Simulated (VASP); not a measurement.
# Ta2C (P-3m1) in VASP: notebook

Runs on Ta2C. Level: PBE. Tasks: single point.

Program: VASP 6.6.1. These are calculated values, not measurements. Logs are shortened: lines on timing, memory, paths and dates and some standing lists are left out, and cuts for length are marked.

### 1 Starting point

Symmetry: P-3m1, No. 164, trigonal system. Conventional cell: a = 3.106 Å, b = 3.106 Å, c = 4.946 Å, α = 90.00°, β = 90.00°, γ = 120.00°. Around Ta (site symmetry 3m) lie 3 C at 2.18 Å. C (site symmetry -3m) has 6 Ta at 2.18 Å as nearest neighbours.

### 2 Single point, PBE

INCAR reads:

```
ADDGRID = T ; ALGO = Normal
EDIFF = 1E-6 ; ENCUT = 400
GGA = PE ; ISIF = 2
ISMEAR = 0 ; LASPH = T
LCHARG = F ; LREAL = F
LWAVE = F ; NELM = 100
PREC = Accurate ; SIGMA = 0.15
```

KPOINTS reads:

```
k-points
0
Gamma
  6 6 3
```

POSCAR reads:

```
Ta2C
1.0
    3.1059000000      0.0000000000      0.0000000000
   -1.5529500000      2.6897883016      0.0000000000
    0.0000000000      0.0000000000      4.9464000000
Ta C
2 1
Direct
    0.6659420000      0.3523270000      0.7516750000
    0.3368170000      0.6397360000      0.2413060000
    0.0096560000      0.0175360000      0.0013920000
```

Potentials or basis: VASP PAW PBE potentials, release 64 (Ta_pv, C).

Launch:

```bash
$ cat potpaw_PBE.64/Ta_pv/POTCAR potpaw_PBE.64/C/POTCAR > POTCAR
$ mpirun -np 1 vasp_std > vasp.out
```

OUTCAR:

```text
EDIFF = 1E-6
   ENCUT = 400
   GGA = PE
   ISIF = 2
   ISMEAR = 0
   LASPH = T
   LREAL = F
   NELM = 100
   PREC = Accurate

 Found     56 irreducible k-points:

 Following reciprocal coordinates:
            Coordinates               Weight
  0.000000  0.000000  0.000000      1.000000
  0.166667  0.000000  0.000000      2.000000
  0.000000  0.166667  0.000000      2.000000
 -0.166667  0.166667  0.000000      2.000000
  0.333333  0.000000  0.000000      2.000000
  0.000000  0.333333  0.000000      2.000000
   k-points           NKPTS =     56   k-points in BZ     NKDIM =     56   number of bands    NBANDS=     17
   number of dos      NEDOS =    301   number of ions     NIONS =      3
   total plane-waves  NPLWV =  12800
   dimension x,y,z NGX =    20 NGY =   20 NGZ =   32
   dimension x,y,z NGXF=    40 NGYF=   40 NGZF=   64
   ions per type =               2   1
   NGX,Y,Z   is equivalent  to a cutoff of  10.71, 10.71, 10.76 a.u.
   NGXF,Y,Z  is equivalent  to a cutoff of  21.41, 21.41, 21.51 a.u.
 SYSTEM =  unknown system
   PREC   = accura    normal or accurate (medium, high low for compatibility)
   ISTART =      0    job   : 0-new  1-cont  2-samecut
   ICHARG =      2    charge: 1-file 2-atom 10-const
   ISPIN  =      1    spin polarized calculation?
   LNONCOLLINEAR =      F non collinear calculations
   LSORBIT =      F    spin-orbit coupling
   LASPH  =      T    aspherical Exc in radial PAW
   ENCUT  =  400.0 eV  29.40 Ry    5.42 a.u.   5.06  5.06  8.07*2*pi/ulx,y,z
   NELM   =    100;   NELMIN=  2; NELMDL= -5     # of ELM steps
   EDIFF  = 0.1E-05   stopping-criterion for ELM
   LREAL  =      F    real-space projection
   EDIFFG = 0.1E-04   stopping-criterion for IOM
   NSW    =      0    number of steps for IOM
   IBRION =     -1    ionic relax: 0-MD 1-quasi-New 2-CG
   NFREE  =      0    steps in history (QN), initial steepest desc. (CG)
   ISIF   =      2    stress and relaxation
   ISYM   =      2    0-nonsym 1-usesym 2-fastsym
   POTIM  = 0.5000    time-step for ionic-motion
   TEBEG  =    0.0;   TEEND  =   0.0 temperature during run
   PSTRESS=    0.0 pullay stress
   NELECT =      26.0000    total number of electrons
   NUPDOWN=      -1.0000    fix difference up-down
   EMIN   =  10.00;   EMAX   =-10.00  energy-range for DOS
   EFERMI =   0.00;   METHOD = LEGACY
   ISMEAR =     0;   SIGMA  =   0.15  broadening in eV -4-tet -1-fermi 0-gaus
   EFERMI_NEDOS =   21; number of points for ismear=-14 and -15
   IALGO  =     38    algorithm
   IMIX   =      4    mixing-type and parameters
     AMIX     =   0.40;   BMIX     =  1.00
     AMIX_MAG =   1.60;   BMIX_MAG =  1.00
  volume/ion in A,a.u.               =      13.77        92.95
  Fermi-wavevector in a.u.,A,eV,Ry     =   1.402817  2.650940 26.774843  1.967895
  Thomas-Fermi vector in A             =   2.525541
   LORBIT       =      0    0 simple, 1 ext, 2 COOP (PROOUT), +10 PAW based schemes
   GGA     = PE    functional components
   LHFCALC =     F    Hartree Fock is set to
   AEXX    =    0.0000 exact exchange contribution
   IVDW    =     0    specifies the selected vdW correction
   LEPSILON=     F    determine dielectric tensor
   LRPA    =     F    only Hartree local field effects (RPA)
 non-spin polarized calculation
 Gauss-broadening in eV      SIGMA  =   0.15
  energy-cutoff  :      400.00
  volume of cell :       41.32
 maximum number of plane-waves:       762
   NGX = 11   NGY = 11   NGZ = 17

 number of electron      26.0000000 magnetization

 Free energy of the ion-electron system (eV)
  ---------------------------------------------------
  ext. energy  EPLUGINS =         0.00000000
  ---------------------------------------------------
  free energy    TOTEN  =       -34.49494785 eV

  energy without entropy =      -34.48509180  energy(sigma->0) =      -34.49001982

 E-fermi :   6.4376     XC(G=0): -12.7453

 val. band max:        6.4372121926   @ k =   0.0000   0.5000   0.0000
 cond. band min:       6.4704135979   @ k =   0.5000  -0.1667  -0.3333
 fundamental gap:      0.0332014053
 Fermi energy:         6.4376076497

 k-point     1 :       0.0000    0.0000    0.0000
  band No.  band energies     occupation
      1     -28.3226      2.00000
      2     -27.6456      2.00000
      3     -27.6040      2.00000
      4     -27.5409      2.00000
      5     -27.4888      2.00000
      6     -27.4184      2.00000
      7      -6.5452      2.00000
      8      -0.4118      2.00000
      9       2.5657      2.00000
     10       2.6689      2.00000
     11       3.5717      2.00000
     12       6.3093      1.77349
     13       6.9137      0.00001
     14       7.1912      0.00000
     15       7.4334      0.00000
     16       8.0264      0.00000
     17       8.7107      0.00000

 k-point     2 :       0.1667    0.0000    0.0000
  band No.  band energies     occupation
      1     -28.2538      2.00000
      2     -27.7827      2.00000
      3     -27.6769      2.00000
      4     -27.6620      2.00000
      5     -27.5287      2.00000
      6     -27.4469      2.00000
      7      -6.0596      2.00000
      8       0.3159      2.00000
      9       1.1921      2.00000
     10       2.6995      2.00000
     11       4.1945      2.00000
     12       5.4631      2.00000
     13       6.3130      1.75981
     14       7.1712      0.00000
     15       7.5042      0.00000
     16       7.9938      0.00000
     17       9.5323      0.00000

 k-point     3 :       0.0000    0.1667    0.0000
  band No.  band energies     occupation
      1     -28.2601      2.00000
      2     -27.7766      2.00000
      3     -27.6893      2.00000
      4     -27.6733      2.00000
      5     -27.5128      2.00000
      6     -27.4395      2.00000
      7      -6.0570      2.00000
      8       0.3119      2.00000
      9       1.1459      2.00000
     10       2.7569      2.00000
     11       4.2318      2.00000
     12       5.3966      2.00000
     13       6.4187      1.14151
     14       7.1032      0.00000
     15       7.4814      0.00000
     16       7.9779      0.00000
     17       9.5221      0.00000

 k-point     4 :      -0.1667    0.1667    0.0000
  band No.  band energies     occupation
      1     -28.2478      2.00000
      2     -27.7916      2.00000
      3     -27.6684      2.00000
      4     -27.6441      2.00000
      5     -27.5421      2.00000
      6     -27.4551      2.00000
      7      -6.0646      2.00000
      8       0.3027      2.00000
      9       1.2882      2.00000
     10       2.5949      2.00000
     11       4.1347      2.00000
     12       5.4378      2.00000
     13       6.2508      1.92184
     14       7.3661      0.00000
     15       7.5760      0.00000
     16       7.8244      0.00000
     17       9.8516      0.00000

 k-point     5 :       0.3333    0.0000    0.0000
  band No.  band energies     occupation
      1     -28.1316      2.00000
      2     -28.0594      2.00000
      3     -27.9154      2.00000
      4     -27.7727      2.00000
      5     -27.5767      2.00000
      6     -27.5307      2.00000
      7      -5.1898      2.00000
      8      -0.0404      2.00000
      9       1.7691      2.00000
     10       2.5513      2.00000
     11       3.4944      2.00000
     12       4.6938      2.00000
     13       5.8167      2.00000
     14       8.3065      0.00000
     15       8.9988      0.00000
     16       9.8356      0.00000
     17      10.4917      0.00000

 k-point     6 :       0.0000    0.3333    0.0000
  band No.  band energies     occupation
      1     -28.1493      2.00000
      2     -28.0732      2.00000
      3     -27.9255      2.00000
      4     -27.7794      2.00000
      5     -27.5612      2.00000
      6     -27.4997      2.00000
      7      -5.1975      2.00000
      8      -0.1007      2.00000
      9       1.8584      2.00000
     10       2.6322      2.00000
     11       3.4145      2.00000
     12       4.6867      2.00000
     13       5.9725      1.99999
     14       8.1914      0.00000
     15       8.9028      0.00000
     16       9.8793      0.00000
     17      10.5020      0.00000

 [... further k-points ...]

------------------------ aborting loop because EDIFF is reached ----------------------------------------

  FORCE on cell =-STRESS in cart. coord.  units (eV):
  Direction    XX          YY          ZZ          XY          YZ          ZX
  --------------------------------------------------------------------------------------
  -------------------------------------------------------------------------------------
  Total        1.4897056      2.4485761      2.2305115      0.1417979      1.5494944     -0.6548071
  in kB       57.7585422     94.9356617     86.4809099      5.4977589     60.0766631    -25.3880374
  external PRESSURE =      79.7250379 kB  Pullay stress =       0.0000000 kB

 VOLUME and BASIS-vectors are now :
 -----------------------------------------------------------------------------
  energy-cutoff  :      400.00
  volume of cell :       41.32
      direct lattice vectors                 reciprocal lattice vectors
     3.105900000  0.000000000  0.000000000     0.321967868  0.185888235  0.000000000
    -1.552950000  2.689788302  0.000000000     0.000000000  0.371776470  0.000000000
     0.000000000  0.000000000  4.946400000     0.000000000  0.000000000  0.202167233

 POSITION                                       TOTAL-FORCE (eV/Angst)
 -----------------------------------------------------------------------------------
      1.52120      0.94769      3.71809         0.453737     -0.087919     -1.381612
      0.05264      1.72075      1.19360        -0.533814      1.452852      1.994031
      0.00276      0.04717      0.00689         0.080077     -1.364933     -0.612419
 -----------------------------------------------------------------------------------
    total drift:                               -0.000012      0.000010      0.000023

  FREE ENERGIE OF THE ION-ELECTRON SYSTEM (eV)
  ---------------------------------------------------
  free  energy   TOTEN  =       -34.4949478471 eV

  energy  without entropy=      -34.4850917998  energy(sigma->0) =      -34.49001982
```

Wall time 37 s (1 thread of AMD EPYC 7R43 (Zen 3), shared host); peak memory 0.17 GiB.

These settings aren't checked as converged: the numbers below hold their error.

Results:

```
Free energy            : -34.4949 eV
Largest force          : 2.524 eV/Å
Band gap on the k mesh : none (metal or under the smearing width)
```

Caveat: the k mesh is coarse (spacing up to 0.42 Å⁻¹), so the values aren't converged; the cutoff is under 1.25 times the usual one of these potentials, so pressure, stress and relaxed cells hold a basis-set (Pulay) error.

### 3 Single point, PBE

INCAR reads:

```
ADDGRID = F ; ALGO = Normal
EDIFF = 1E-6 ; ENCUT = 400
GGA = PE ; ISIF = 2
ISMEAR = 0 ; LASPH = F
LCHARG = F ; LREAL = F
LWAVE = F ; NELM = 100
PREC = Accurate ; SIGMA = 0.15
```

KPOINTS is that of step 2.

POSCAR reads:

```
Ta2C
1.0
    3.1059000000      0.0000000000      0.0000000000
   -1.5529500000      2.6897883016      0.0000000000
    0.0000000000      0.0000000000      4.9464000000
Ta C
2 1
Direct
    0.6666666667      0.3333333333      0.7479900000
    0.3333333333      0.6666666667      0.2520100000
    0.0000000000      0.0000000000      0.0000000000
```

Potentials or basis: VASP PAW PBE potentials, release 64 (Ta_pv, C).

Launch:

```bash
$ cat potpaw_PBE.64/Ta_pv/POTCAR potpaw_PBE.64/C/POTCAR > POTCAR
$ mpirun -np 1 vasp_std > vasp.out
```

OUTCAR:

```text
EDIFF = 1E-6
   ENCUT = 400
   GGA = PE
   ISIF = 2
   ISMEAR = 0
   LASPH = F
   LREAL = F
   NELM = 100
   PREC = Accurate

 Found     17 irreducible k-points:

 Following reciprocal coordinates:
            Coordinates               Weight
  0.000000  0.000000  0.000000      1.000000
  0.166667  0.000000  0.000000      6.000000
  0.333333  0.000000  0.000000      6.000000
  0.500000  0.000000  0.000000      3.000000
  0.166667  0.166667  0.000000      6.000000
  0.333333  0.166667  0.000000     12.000000
   k-points           NKPTS =     17   k-points in BZ     NKDIM =     17   number of bands    NBANDS=     17
   number of dos      NEDOS =    301   number of ions     NIONS =      3
   total plane-waves  NPLWV =  12800
   dimension x,y,z NGX =    20 NGY =   20 NGZ =   32
   dimension x,y,z NGXF=    40 NGYF=   40 NGZF=   64
   ions per type =               2   1
   NGX,Y,Z   is equivalent  to a cutoff of  10.71, 10.71, 10.76 a.u.
   NGXF,Y,Z  is equivalent  to a cutoff of  21.41, 21.41, 21.51 a.u.
 SYSTEM =  unknown system
   PREC   = accura    normal or accurate (medium, high low for compatibility)
   ISTART =      0    job   : 0-new  1-cont  2-samecut
   ICHARG =      2    charge: 1-file 2-atom 10-const
   ISPIN  =      1    spin polarized calculation?
   LNONCOLLINEAR =      F non collinear calculations
   LSORBIT =      F    spin-orbit coupling
   LASPH  =      F    aspherical Exc in radial PAW
   ENCUT  =  400.0 eV  29.40 Ry    5.42 a.u.   5.06  5.06  8.07*2*pi/ulx,y,z
   NELM   =    100;   NELMIN=  2; NELMDL= -5     # of ELM steps
   EDIFF  = 0.1E-05   stopping-criterion for ELM
   LREAL  =      F    real-space projection
   EDIFFG = 0.1E-04   stopping-criterion for IOM
   NSW    =      0    number of steps for IOM
   IBRION =     -1    ionic relax: 0-MD 1-quasi-New 2-CG
   NFREE  =      0    steps in history (QN), initial steepest desc. (CG)
   ISIF   =      2    stress and relaxation
   ISYM   =      2    0-nonsym 1-usesym 2-fastsym
   POTIM  = 0.5000    time-step for ionic-motion
   TEBEG  =    0.0;   TEEND  =   0.0 temperature during run
   PSTRESS=    0.0 pullay stress
   NELECT =      26.0000    total number of electrons
   NUPDOWN=      -1.0000    fix difference up-down
   EMIN   =  10.00;   EMAX   =-10.00  energy-range for DOS
   EFERMI =   0.00;   METHOD = LEGACY
   ISMEAR =     0;   SIGMA  =   0.15  broadening in eV -4-tet -1-fermi 0-gaus
   EFERMI_NEDOS =   21; number of points for ismear=-14 and -15
   IALGO  =     38    algorithm
   IMIX   =      4    mixing-type and parameters
     AMIX     =   0.40;   BMIX     =  1.00
     AMIX_MAG =   1.60;   BMIX_MAG =  1.00
  volume/ion in A,a.u.               =      13.77        92.95
  Fermi-wavevector in a.u.,A,eV,Ry     =   1.402817  2.650940 26.774843  1.967895
  Thomas-Fermi vector in A             =   2.525541
   LORBIT       =      0    0 simple, 1 ext, 2 COOP (PROOUT), +10 PAW based schemes
   GGA     = PE    functional components
   LHFCALC =     F    Hartree Fock is set to
   AEXX    =    0.0000 exact exchange contribution
   IVDW    =     0    specifies the selected vdW correction
   LEPSILON=     F    determine dielectric tensor
   LRPA    =     F    only Hartree local field effects (RPA)
 non-spin polarized calculation
 Gauss-broadening in eV      SIGMA  =   0.15
  energy-cutoff  :      400.00
  volume of cell :       41.32
 maximum number of plane-waves:       762
   NGX = 11   NGY = 11   NGZ = 17

 number of electron      26.0000004 magnetization

 Free energy of the ion-electron system (eV)
  ---------------------------------------------------
  ext. energy  EPLUGINS =         0.00000000
  ---------------------------------------------------
  free energy    TOTEN  =       -34.67991910 eV

  energy without entropy =      -34.67465688  energy(sigma->0) =      -34.67728799

 E-fermi :   6.5710     XC(G=0): -12.7664

 val. band max:        6.5488655506   @ k =   0.0000   0.0000   0.0000
 cond. band min:       6.7874081107   @ k =   0.1667   0.1667   0.3333
 fundamental gap:      0.2385425601
 Fermi energy:         6.5709724569

 k-point     1 :       0.0000    0.0000    0.0000
  band No.  band energies     occupation
      1     -28.2936      2.00000
      2     -27.6159      2.00000
      3     -27.6159      2.00000
      4     -27.5055      2.00000
      5     -27.5055      2.00000
      6     -27.4252      2.00000
[... 9 lines left out ...]
     16       7.6944      0.00000
     17       8.9576      0.00000
[... 81 lines left out ...]
 k-point     6 :       0.3333    0.1667    0.0000
  band No.  band energies     occupation
      1     -28.1498      2.00000
      2     -28.0117      2.00000
      3     -27.9123      2.00000
      4     -27.8469      2.00000
      5     -27.6775      2.00000
      6     -27.6270      2.00000
[... 9 lines left out ...]
     16      10.4891      0.00000
     17      11.1395      0.00000

 [... further k-points ...]

------------------------ aborting loop because EDIFF is reached ----------------------------------------

  FORCE on cell =-STRESS in cart. coord.  units (eV):
  Direction    XX          YY          ZZ          XY          YZ          ZX
  --------------------------------------------------------------------------------------
  -------------------------------------------------------------------------------------
  Total        1.0738161      1.0738161      0.7400993      0.0000000      0.0000000      0.0000000
  in kB       41.6337666     41.6337666     28.6949705      0.0000000      0.0000000      0.0000000
  external PRESSURE =      37.3208345 kB  Pullay stress =       0.0000000 kB

 VOLUME and BASIS-vectors are now :
 -----------------------------------------------------------------------------
  energy-cutoff  :      400.00
  volume of cell :       41.32
      direct lattice vectors                 reciprocal lattice vectors
     3.105900000  0.000000000  0.000000000     0.321967868  0.185888235  0.000000000
    -1.552950000  2.689788302  0.000000000     0.000000000  0.371776470  0.000000000
     0.000000000  0.000000000  4.946400000     0.000000000  0.000000000  0.202167233

 POSITION                                       TOTAL-FORCE (eV/Angst)
 -----------------------------------------------------------------------------------
      1.55295      0.89660      3.69986        -0.000000     -0.000000     -0.457250
     -0.00000      1.79319      1.24654         0.000000      0.000000      0.457250
      0.00000      0.00000      0.00000        -0.000000      0.000000      0.000000
 -----------------------------------------------------------------------------------
    total drift:                                0.000000     -0.000000      0.000000

  FREE ENERGIE OF THE ION-ELECTRON SYSTEM (eV)
  ---------------------------------------------------
  free  energy   TOTEN  =       -34.6799191030 eV

  energy  without entropy=      -34.6746568847  energy(sigma->0) =      -34.67728799
```

OSZICAR:

```text
N       E                     dE             d eps       ncg     rms          rms(c)
DAV:   1     0.172057448058E+03    0.17206E+03   -0.13350E+04   578   0.132E+03
DAV:   2    -0.333637218943E+02   -0.20542E+03   -0.20351E+03   720   0.378E+02
DAV:   3    -0.387152100039E+02   -0.53515E+01   -0.53144E+01   772   0.587E+01
DAV:   4    -0.387532585125E+02   -0.38049E-01   -0.37930E-01   716   0.520E+00
DAV:   5    -0.387537071093E+02   -0.44860E-03   -0.44781E-03   839   0.474E-01    0.279E+01
DAV:   6    -0.349206266421E+02    0.38331E+01   -0.25076E+01   666   0.287E+01    0.120E+01
DAV:   7    -0.347198888655E+02    0.20074E+00   -0.14805E+00   668   0.824E+00    0.575E+00
DAV:   8    -0.346836344231E+02    0.36254E-01   -0.16918E-01   715   0.330E+00    0.541E-01
DAV:   9    -0.346802148304E+02    0.34196E-02   -0.29340E-02   760   0.107E+00    0.181E-01
DAV:  10    -0.346800282082E+02    0.18662E-03   -0.55910E-03   725   0.551E-01    0.770E-02
DAV:  11    -0.346799195657E+02    0.10864E-03   -0.84592E-04   714   0.168E-01    0.284E-02
DAV:  12    -0.346799198649E+02   -0.29926E-06   -0.33843E-05   710   0.472E-02    0.610E-03
DAV:  13    -0.346799191030E+02    0.76197E-06   -0.24114E-06   646   0.131E-02
   1 F= -.34679919E+02 E0= -.34677288E+02  d E =-.526222E-02
```

It took 7 s on 1 thread of AMD EPYC 7R43 (Zen 3), shared host; peak memory 0.1 GiB.

These settings aren't checked as converged: the numbers below hold their error.

Results:

```
Free energy            : -34.6799 eV
Largest force          : 0.457 eV/Å
Band gap on the k mesh : none (metal or under the smearing width)
```

Caveat: the k mesh is coarse (spacing up to 0.42 Å⁻¹), so the values aren't converged; the cutoff is under 1.25 times the usual one of these potentials, so pressure, stress and relaxed cells hold a basis-set (Pulay) error.

### 4 For comparison

An earlier run on the cell as given: functional PBE; potentials or basis VASP PAW PBE potentials, release 64 (Ta_pv, C); cutoff 520 eV; k mesh 10 × 10 × 6; occupations fermi-dirac, width 0.05 eV; no spin polarisation.

* Pressure: 4.4 GPa
* Largest force: 0.235 eV/Å
* Band gap on the k mesh: none (metal or under the smearing width)
